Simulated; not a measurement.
# MgHOF — quadrupolar parameters

The cell is a Materials Project structure (computed, not necessarily an observed phase), taken as it stands.

```
Mg H O F
1.0
    10.21859    0.00000    0.00000
     0.00000    3.12727    0.00000
     0.00000    0.00000    4.72567
Mg H O F
4 4 4 4
Direct
  0.63183 0.75000 0.98861
  0.13183 0.75000 0.51139
  0.36817 0.25000 0.01139
  0.86817 0.25000 0.48861
  0.42908 0.75000 0.58852
  0.92908 0.75000 0.91148
  0.57092 0.25000 0.41148
  0.07092 0.25000 0.08852
  0.95037 0.75000 0.71141
  0.45037 0.75000 0.78859
  0.04963 0.25000 0.28859
  0.54963 0.25000 0.21141
  0.70706 0.25000 0.74828
  0.20706 0.25000 0.75172
  0.29294 0.75000 0.25172
  0.79294 0.75000 0.24828
```

Atoms are numbered from 1 in the order listed; like atoms form one site, named after its first atom.

All values are calculated (DFT, r2SCAN, plane waves and PAW, scalar-relativistic, 500 eV cutoff, Γ-centred 2×7×5 k-points, Fermi–Dirac smearing 0.02 eV), not measured.

C_Q = eQV_zz/h, which is 24.18 MHz for Q = 1 b and V_zz = 10²¹ V/m²; η = (V_xx − V_yy)/V_zz. Directions are in the Cartesian axes of the cell vectors above, for the atom listed; none is given where the gradient is under 0.02 or η is above 0.95.

**Question.** Which values are expected at the nuclei?

**Answer.** 

```csv
site,first atom,first shell,V_zz (10²¹ V/m²),η,"direction of V_zz (x, y, z)"
Mg,1,"3 F at 2.05–2.08 Å, 3 O at 2.06–2.08 Å",-0.58,0.67,0.00 1.00 0.00
H,5,1 O at 0.97 Å; also 1 F at 2.11 Å,4.12,0.00,0.22 0.00 0.98
O,9,"1 H at 0.97 Å, 3 Mg at 2.06–2.08 Å",12.63,0.05,-0.21 0.00 0.98
F,13,3 Mg at 2.05–2.08 Å; also 1 H at 2.11 Å,-3.49,0.22,0.75 0.00 0.66
```

At H V_zz points along its bond to O (within 1°). At O V_zz points along its shortest bond, to H (within 1°). At F V_zz stands upright on the plane through its three neighbours (within 5°).

At this cell the principal stresses reach 5 GPa in size with r2SCAN, which can matter for small gradients. The largest force is 0.4 eV/Å, so the atoms aren't at the calculated equilibrium and relaxing them would move these values.

The run behind this (16 atoms in its input) took 19 s of wall time on one thread of Intel Xeon 6975P-C (Granite Rapids). Launch command: `dft run input.yaml --threads 1 --pin off --max-ram 2560MiB --backend cpu --events-out ev --progress --plain --runs-dir out`. The host was shared, and the program was a development build.
